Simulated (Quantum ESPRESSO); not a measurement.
# PbSe (Fm-3m): a volume series of phonon spectra, part 2 of 6

Which modes of PbSe drive its thermal expansion?

Experimental results on record:
- heat capacity C_P per formula unit 50 J/mol/K near room temperature (given in “The role of ionized impurity scattering on the thermoelectric performances of rock salt AgPbmSnSe2+m”, 2016, arxiv:1604.03822)

Quantum ESPRESSO 7.5; DFT LDA, scalar-relativistic, plane waves, GBRV ultrasoft pseudopotentials.

So far. Step 2 (A first coarse run): The start is under -2.3 GPa at this level and looks like an insulator or semiconductor on this mesh.

**3. Finding the static equilibrium**

Phonons are second derivatives about a minimum, so cell and atoms are relaxed first, inside the symmetry of the start.

The input, relax.in:

```
&control
   calculation = 'vc-relax'
   prefix = 'x'
   outdir = './tmp'
   pseudo_dir = './pseudo'
   tprnfor = .true.
   tstress = .true.
   forc_conv_thr = 2.0d-05
   etot_conv_thr = 1.0d-07
   nstep = 40
/
&system
   ibrav = 0
   nat = 2
   ntyp = 2
   ecutwfc = 40.0
   ecutrho = 240.0
   occupations = 'smearing'
   smearing = 'gaussian'
   degauss = 0.002
/
&electrons
   conv_thr = 1.0d-11
   mixing_beta = 0.7
   electron_maxstep = 100
/
&ions
/
&cell
   press_conv_thr = 0.1
/
ATOMIC_SPECIES
 Pb    207.2000  Pb.upf
 Se     78.9710  Se.upf
CELL_PARAMETERS angstrom
     0.000000000    3.060650000    3.060650000
     3.060650000    0.000000000    3.060650000
     3.060650000    3.060650000    0.000000000
ATOMIC_POSITIONS crystal
 Pb     0.000000000   0.000000000   0.000000000
 Se     0.500000000   0.500000000   0.500000000
K_POINTS automatic
 10 10 10 0 0 0
```

Started as:

```console
$ OMP_NUM_THREADS=1 mpirun -n 8 pw.x -nk 8 -in relax.in > relax.out
```

The program printed:

```text
[banner, memory and clock lines left out]
Program PWSCF v.7.5

     Message from routine setup:
     using ibrav=0 with symmetry is DISCOURAGED, use correct ibrav instead

     G-vector sticks info

     bravais-lattice index     =            0
     lattice parameter (alat)  =       8.1795  a.u.
     unit-cell volume          =     386.9614 (a.u.)^3
     number of atoms/cell      =            2
     number of atomic types    =            2
     number of electrons       =        20.00
     number of Kohn-Sham states=           14
     kinetic-energy cutoff     =      40.0000  Ry
     charge density cutoff     =     240.0000  Ry
     scf convergence threshold =      1.0E-11
     mixing beta               =       0.7000
     number of iterations used =            8  plain     mixing
     energy convergence thresh.=      1.0E-07
     force convergence thresh. =      2.0E-05
     press convergence thresh. =      1.0E-01
     Exchange-correlation= SLA  PZ   NOGX NOGC
                           (   1   1   0   0   0   0   0)
     nstep                     =           40

     celldm(1)=   8.179515  celldm(2)=   0.000000  celldm(3)=   0.000000
     celldm(4)=   0.000000  celldm(5)=   0.000000  celldm(6)=   0.000000

     crystal axes: (cart. coord. in units of alat)
               a(1) = (   0.000000   0.707107   0.707107 )
               a(2) = (   0.707107   0.000000   0.707107 )
               a(3) = (   0.707107   0.707107   0.000000 )

     reciprocal axes: (cart. coord. in units 2 pi/alat)
               b(1) = ( -0.707107  0.707107  0.707107 )
               b(2) = (  0.707107 -0.707107  0.707107 )
               b(3) = (  0.707107  0.707107 -0.707107 )

     PseudoPot. # 1 for Pb read from file:
     ./pseudo/Pb.upf
     Pseudo is Ultrasoft + core correction, Zval = 14.0
     Using radial grid of  899 points,  6 beta functions with:
                l(1) =   0
                l(2) =   0
                l(3) =   1
                l(4) =   1
                l(5) =   2
                l(6) =   2
     Q(r) pseudized with  6 coefficients,  rinner =    1.000   1.000   1.000
                                                       1.000   1.000

     PseudoPot. # 2 for Se read from file:
     ./pseudo/Se.upf
     Pseudo is Ultrasoft + core correction, Zval =  6.0
     Using radial grid of  877 points,  6 beta functions with:
                l(1) =   0
                l(2) =   0
                l(3) =   1
                l(4) =   1
                l(5) =   2
                l(6) =   2
     Q(r) pseudized with  8 coefficients,  rinner =    1.300   1.300   1.300
                                                       1.300   1.300

     atomic species   valence    mass     pseudopotential
     Pb               14.00   207.20000     Pb( 1.00)
     Se                6.00    78.97100     Se( 1.00)

     48 Sym. Ops., with inversion, found

   Cartesian axes

     site n.     atom                  positions (alat units)
         1        Pb     tau(   1) = (   0.0000000   0.0000000   0.0000000  )
         2        Se     tau(   2) = (   0.7071068   0.7071068   0.7071068  )

     number of k points=    47  Gaussian smearing, width (Ry)=  0.0020
                       cart. coord. in units 2pi/alat
        k(    1) = (   0.0000000   0.0000000   0.0000000), wk =   0.0020000
        k(    2) = (   0.0707107   0.0707107  -0.0707107), wk =   0.0160000
        k(    3) = (   0.1414214   0.1414214  -0.1414214), wk =   0.0160000
        k(    4) = (   0.2121320   0.2121320  -0.2121320), wk =   0.0160000
        k(    5) = (   0.2828427   0.2828427  -0.2828427), wk =   0.0160000
        k(    6) = (  -0.3535534  -0.3535534   0.3535534), wk =   0.0080000
        k(    7) = (   0.1414214  -0.0000000   0.0000000), wk =   0.0120000
        k(    8) = (   0.2121320   0.0707107  -0.0707107), wk =   0.0480000
        k(    9) = (   0.2828427   0.1414214  -0.1414214), wk =   0.0480000
        k(   10) = (   0.3535534   0.2121320  -0.2121320), wk =   0.0480000
        k(   11) = (  -0.2828427  -0.4242641   0.4242641), wk =   0.0480000
        k(   12) = (  -0.2121320  -0.3535534   0.3535534), wk =   0.0480000
        k(   13) = (  -0.1414214  -0.2828427   0.2828427), wk =   0.0480000
        k(   14) = (  -0.0707107  -0.2121320   0.2121320), wk =   0.0480000
        k(   15) = (   0.0000000  -0.1414214   0.1414214), wk =   0.0240000
        k(   16) = (   0.2828427  -0.0000000   0.0000000), wk =   0.0120000
[...]
Dense  grid:    24309 G-vectors     FFT dimensions: (  45,  45,  45)

     Smooth grid:    13323 G-vectors     FFT dimensions: (  36,  36,  36)

     Check: negative core charge=   -0.000003

     Initial potential from superposition of free atoms

     starting charge      19.9981, renormalised to      20.0000

     negative rho (up, down):  1.556E-02 0.000E+00
     Starting wfcs are   13 randomized atomic wfcs +    1 random wfcs

     per-process dynamical memory:    33.5 Mb

     Self-consistent Calculation

     iteration #  1     ecut=    40.00 Ry     beta= 0.70
     Davidson diagonalization with overlap
     ethr =  1.00E-02,  avg # of iterations =  3.7

     Threshold (ethr) on eigenvalues was too large:
     Diagonalizing with lowered threshold

     Davidson diagonalization with overlap
     ethr =  3.53E-04,  avg # of iterations =  1.1

     negative rho (up, down):  1.471E-02 0.000E+00

     total energy              =    -207.26435139 Ry
     estimated scf accuracy    <       0.06930236 Ry

     iteration #  2     ecut=    40.00 Ry     beta= 0.70
     Davidson diagonalization with overlap
     ethr =  3.47E-04,  avg # of iterations =  2.0

     negative rho (up, down):  1.511E-02 0.000E+00

     total energy              =    -207.28137143 Ry
     estimated scf accuracy    <       0.05384238 Ry

     iteration #  3     ecut=    40.00 Ry     beta= 0.70
     Davidson diagonalization with overlap
     ethr =  2.69E-04,  avg # of iterations =  2.0

     negative rho (up, down):  1.505E-02 0.000E+00

     total energy              =    -207.29334848 Ry
     estimated scf accuracy    <       0.00037849 Ry

     iteration #  4     ecut=    40.00 Ry     beta= 0.70
     Davidson diagonalization with overlap
     ethr =  1.89E-06,  avg # of iterations =  4.6

     negative rho (up, down):  1.507E-02 0.000E+00

     total energy              =    -207.29342303 Ry
     estimated scf accuracy    <       0.00000257 Ry

     iteration #  5     ecut=    40.00 Ry     beta= 0.70
     Davidson diagonalization with overlap
     c_bands:  1 eigenvalues not converged
[...]
Dense  grid:    23289 G-vectors     FFT dimensions: (  40,  40,  40)

     Smooth grid:    12627 G-vectors     FFT dimensions: (  36,  36,  36)

     Check: negative core charge=   -0.000003

     Initial potential from superposition of free atoms

     starting charge      19.9981, renormalised to      20.0000

[...]
Starting wfcs are   13 randomized atomic wfcs +    1 random wfcs

     per-process dynamical memory:    33.1 Mb

     Self-consistent Calculation

[...]
c_bands:  1 eigenvalues not converged
     c_bands:  1 eigenvalues not converged
     c_bands:  1 eigenvalues not converged
     c_bands:  1 eigenvalues not converged
[...]
total energy              =    -207.29460944 Ry
[...]
iteration #  4     ecut=    40.00 Ry     beta= 0.70
     Davidson diagonalization with overlap
     ethr =  1.59E-06,  avg # of iterations =  1.9

[...]
total energy              =    -207.29465097 Ry
     estimated scf accuracy    <       0.00000111 Ry

     iteration #  5     ecut=    40.00 Ry     beta= 0.70
     Davidson diagonalization with overlap
     ethr =  5.56E-09,  avg # of iterations = 12.1

[...]
total energy              =    -207.29465673 Ry
     estimated scf accuracy    <       0.00000018 Ry

     iteration #  6     ecut=    40.00 Ry     beta= 0.70
     Davidson diagonalization with overlap
     ethr =  8.88E-10,  avg # of iterations =  4.1

     negative rho (up, down):  1.643E-02 0.000E+00

     total energy              =    -207.29465677 Ry
     estimated scf accuracy    <       0.00000001 Ry

     iteration #  7     ecut=    40.00 Ry     beta= 0.70
     Davidson diagonalization with overlap
     ethr =  5.15E-11,  avg # of iterations =  6.7

     negative rho (up, down):  1.643E-02 0.000E+00

     total energy              =    -207.29465678 Ry
     estimated scf accuracy    <          6.1E-10 Ry

     iteration #  8     ecut=    40.00 Ry     beta= 0.70
     Davidson diagonalization with overlap
     c_bands:  1 eigenvalues not converged
     ethr =  3.03E-12,  avg # of iterations =  5.5

     negative rho (up, down):  1.643E-02 0.000E+00

     total energy              =    -207.29465678 Ry
     estimated scf accuracy    <          1.2E-10 Ry

     iteration #  9     ecut=    40.00 Ry     beta= 0.70
     Davidson diagonalization with overlap
     ethr =  5.94E-13,  avg # of iterations =  4.7

     negative rho (up, down):  1.643E-02 0.000E+00

     total energy              =    -207.29465678 Ry
     estimated scf accuracy    <          8.6E-12 Ry

     iteration # 10     ecut=    40.00 Ry     beta= 0.70
     Davidson diagonalization with overlap
     ethr =  1.00E-13,  avg # of iterations =  3.3

     negative rho (up, down):  1.643E-02 0.000E+00

     total energy              =    -207.29465678 Ry
     estimated scf accuracy    <          6.7E-13 Ry

     iteration # 11     ecut=    40.00 Ry     beta= 0.70
     Davidson diagonalization with overlap
     ethr =  1.00E-13,  avg # of iterations =  1.0

     negative rho (up, down):  1.643E-02 0.000E+00

     End of self-consistent calculation

          k = 0.0000 0.0000 0.0000 (  1591 PWs)   bands (ev):

[...]
k = 0.2868 0.2868-0.2868 (  1586 PWs)   bands (ev):

[...]
k = 0.2151 0.0717-0.0717 (  1575 PWs)   bands (ev):

[...]
k = 0.2868 0.1434-0.1434 (  1584 PWs)   bands (ev):

[...]
k = 0.3585 0.2151-0.2151 (  1590 PWs)   bands (ev):

[...]
k = 0.0000-0.1434 0.1434 (  1560 PWs)   bands (ev):

[...]
k = 0.2868-0.0000 0.0000 (  1571 PWs)   bands (ev):

[...]
k = 0.3585 0.0717-0.0717 (  1581 PWs)   bands (ev):

[...]
k = 0.4302 0.1434-0.1434 (  1590 PWs)   bands (ev):

[...]
k = 0.0000-0.2868 0.2868 (  1580 PWs)   bands (ev):

[...]
k = 0.4302-0.0000 0.0000 (  1588 PWs)   bands (ev):

[...]
k = 0.5020 0.0717-0.0717 (  1592 PWs)   bands (ev):

[...]
k = 0.5737-0.0000 0.0000 (  1596 PWs)   bands (ev):

[...]
k = 0.0000-0.5737 0.5737 (  1596 PWs)   bands (ev):

[...]
k =-0.7171-0.0000-0.0000 (  1588 PWs)   bands (ev):

[...]
k = 0.2868 0.1434 0.0000 (  1583 PWs)   bands (ev):

[...]
k = 0.3585 0.2151-0.0717 (  1582 PWs)   bands (ev):

[...]
k =-0.2151-0.3585 0.5020 (  1578 PWs)   bands (ev):

[...]
k = 0.4302 0.1434 0.0000 (  1587 PWs)   bands (ev):

[...]
k =-0.2151-0.5020 0.6454 (  1594 PWs)   bands (ev):

[...]
k =-0.1434-0.4302 0.5737 (  1585 PWs)   bands (ev):

[...]
k =-0.0717-0.3585 0.5020 (  1578 PWs)   bands (ev):

[...]
k = 0.0000-0.2868 0.4302 (  1590 PWs)   bands (ev):

    -8.3665  -8.3132  -8.2926  -8.2703  -8.2647  -4.3238   0.0498   4.7286
[...]
k =-0.1434-0.5737 0.7171 (  1587 PWs)   bands (ev):

    -8.4328  -8.3126  -8.2886  -8.2551  -8.2499  -4.0544   0.4958   4.0514
[...]
k =-0.0717-0.5020 0.6454 (  1592 PWs)   bands (ev):

    -8.4308  -8.3048  -8.2949  -8.2614  -8.2471  -3.9049   0.3014   3.6843
[...]
k = 0.0000-0.4302 0.5737 (  1590 PWs)   bands (ev):

    -8.4116  -8.3045  -8.2914  -8.2723  -8.2503  -3.9114   0.0585   3.8111
     4.9397   7.0686  10.6779  12.6783  13.6420  15.1807

          k =-0.7171 0.1434 0.0000 (  1594 PWs)   bands (ev):

    -8.4539  -8.3145  -8.2853  -8.2521  -8.2443  -3.8643   0.6346   3.2819
     4.7679   5.7279  12.2844  12.8561  14.3908  14.4942

          k =-0.1434-0.4302 0.7171 (  1586 PWs)   bands (ev):

    -8.4086  -8.3042  -8.2949  -8.2708  -8.2501  -3.9830   0.1099   4.3627
     4.4055   7.3308  10.4418  12.9772  13.1472  15.4150

          k =-0.0717-0.3585 0.6454 (  1588 PWs)   bands (ev):

    -8.4131  -8.3055  -8.2838  -8.2824  -8.2472  -3.8936   0.0962   4.1193
     4.2163   7.6374  10.1393  13.2126  13.3464  15.8174

          k =-0.7171 0.2868-0.0000 (  1598 PWs)   bands (ev):

    -8.4272  -8.2996  -8.2959  -8.2721  -8.2443  -3.8481   0.2667   3.6749
     4.2312   7.2384  10.7417  13.0061  13.7810  15.4969

     the Fermi energy is     8.5406 ev

!    total energy              =    -207.29465678 Ry
     estimated scf accuracy    <          2.6E-15 Ry
     smearing contrib. (-TS)   =      -0.00000503 Ry
     internal energy E=F+TS    =    -207.29465175 Ry

     The total energy is F=E-TS. E is the sum of the following terms:
     one-electron contribution =     -37.48422084 Ry
     hartree contribution      =      31.92664883 Ry
     xc contribution           =     -92.43642617 Ry
     ewald contribution        =    -109.30065358 Ry

     convergence has been achieved in  11 iterations

     negative rho (up, down):  1.643E-02 0.000E+00

     Forces acting on atoms (cartesian axes, Ry/au):

     atom    1 type  1   force =     0.00000000   -0.00000000    0.00000000
     atom    2 type  2   force =    -0.00000000    0.00000000    0.00000000

     Total force =     0.000000     Total SCF correction =     0.000000

     Computing stress (Cartesian axis) and pressure

     negative rho (up, down):  1.643E-02 0.000E+00
          total   stress  (Ry/bohr**3)                   (kbar)     P=        0.10
   0.00000067   0.00000000  -0.00000000            0.10        0.00       -0.00
   0.00000000   0.00000067   0.00000000            0.00        0.10        0.00
  -0.00000000   0.00000000   0.00000067           -0.00        0.00        0.10

     XML data file, charge density, pseudopotentials, collected wavefunctions
```

Run time: 26 s. Hardware: 8 MPI ranks of Arm Neoverse V1, shared host; 3.4 min of CPU time.

The steps of the relaxation:

```csv
step,energy less that of the first step (eV),largest force (eV/Å),volume (Å³)
1,0.0000,0.0000,57.34
2,-0.0079,0.0000,56.69
3,-0.0152,0.0000,55.73
4,-0.0168,0.0000,54.95
5,-0.0168,0.0000,54.98
6,-0.0168,0.0000,54.98
7,-0.0163,0.0000,54.98
```

```csv
"conventional cell, symmetrised",before,after,change
a (Å),6.121,6.036,-1.4 %
b (Å),6.121,6.036,-1.4 %
c (Å),6.121,6.036,-1.4 %
volume (Å³/atom),28.67,27.49,-4.1 %
```

The relaxed structure:

```cif
data_structure
_symmetry_space_group_name_H-M 'P 1'
_symmetry_Int_Tables_number 1
_cell_length_a 4.2682
_cell_length_b 4.2682
_cell_length_c 4.2682
_cell_angle_alpha 60.000
_cell_angle_beta 60.000
_cell_angle_gamma 60.000
_cell_volume 54.98
loop_
_atom_site_label
_atom_site_type_symbol
_atom_site_fract_x
_atom_site_fract_y
_atom_site_fract_z
_atom_site_occupancy
Pb1 Pb 0.00000 0.00000 0.00000 1
Se2 Se 0.50000 0.50000 0.50000 1
```

This step gave:

- volume per atom: 27.49 Å³
- pressure: 0.01 GPa
- gap on the k-mesh: 0.04170 eV

After the last step pw.x solved the final cell once more on a basis chosen for it, which moves the energy without moving the atoms.

(Continued in part 3 of 6.)

[Logs are printed without paths, hosts, clocks, repeated set-up lines and the standing remarks that a program may print on its own settings, such as how far it seeks lower states.]

[Hosts, paths, dates, database ids (printed as entryN), source tags and the programs' standing remarks are cut or masked in the printed files.]

[A step with changed settings may run another functional than the one named; its input shows which.]

[Of the runs on displaced cells, only some may be shown.]
